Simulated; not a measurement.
**YN with Be replacing Y: which input changes reach the field gradients?**

Cell: a supercell of YN (rock salt type, Fm-3m) built from a computed structure from the Materials Project (it need not be an observed phase), with all atoms left at the host's positions.

```cif
data_Y26BeN27
_symmetry_space_group_name_H-M 'Fm-3m'
_symmetry_Int_Tables_number 225
_cell_length_a 14.6902
_cell_length_b 14.6902
_cell_length_c 14.6902
_cell_angle_alpha 90.000
_cell_angle_beta 90.000
_cell_angle_gamma 90.000
loop_
_atom_site_label
_atom_site_type_symbol
_atom_site_symmetry_multiplicity
_atom_site_Wyckoff_symbol
_atom_site_fract_x
_atom_site_fract_y
_atom_site_fract_z
Be Be 4 a 0.0000 0.0000 0.0000
Y2 Y 48 h 0.1667 0.1667 0.0000
Y5 Y 32 f 0.3333 0.1667 0.1667
Y15 Y 24 e 0.5000 0.5000 0.3333
N28 N 32 f 0.1667 0.1667 0.1667
N30 N 24 e 0.5000 0.5000 0.1667
N32 N 48 i 0.5000 0.3333 0.3333
N41 N 4 b 0.5000 0.5000 0.5000
```

One atom of each set is listed; the run and its k-mesh use a cell of 54 atoms with edges of 10.39, 10.39, 10.39 Å.

Reference run. Computed with an electronic-structure code: DFT, PBE, plane waves and PAW, scalar-relativistic, 420 eV cutoff, Γ-centred 2×2×2 k-points, Fermi–Dirac smearing 0.01 eV, cell charge -1.

It gives V_zz (10²¹ V/m²) N30 1.95 (η 0.00), Y2 0.47 (η 0.56), among others. Each of these runs changes the input as listed (caps on SCF iterations aside):

A. hamiltonian.xc: pbe → r2scan
B. crystal.symmetry: not typed → {detect: false}; scf.mixing.preconditioner: not typed → resta

Question: How does each run end, and how far do the gradients move?

Answer: 

| run | N30 V_zz (η) | Y2 V_zz (η) | largest change of a gradient tensor, all atoms | note |
| --- | --- | --- | --- | --- |
| A | 2.04 (0.00) | 0.52 (0.29) | 0.10 | converged; cutoff taken 500 eV |
| B | 1.95 (0.00) | 0.47 (0.56) | 0.00 | converged |

Run A moves them most, on N30 (V_zz from 1.95 to 2.04); against its own size the tensor moves most on Y2 among sites above 0.3 (by 0.08, V_zz from 0.47 to 0.52).

On the reference run: The defect repeats with the cell of 54 atoms, so it feels its images: sites between two images don't show the values beside a lone defect, and zeros or small values of η there can come from the images' arrangement. A uniform background compensates the cell's charge. Without spin–orbit coupling (the program notes it for Y) the gradients can shift by some per cent, and by up to a factor of two, as the program warns. With a gap of 0.3 eV on this mesh, small gradients can still move by 0.1 × 10²¹ V/m² or more as the k-mesh gets denser. The neighbours have not yet relaxed around the defect (largest force 0.97 eV/Å), so a real crystal will differ.

Time and hardware: 3 timed runs behind this (inputs of 54 atoms) needed 77 s to 3.2 min of wall time each, on one thread of Arm Neoverse V2. Launch command: `dft run input.yaml --threads 1 --pin off --max-ram 3072MiB --backend cpu --events-out ev --progress --plain --runs-dir out`. The machines were shared, so the times are rough. The program was a development build.
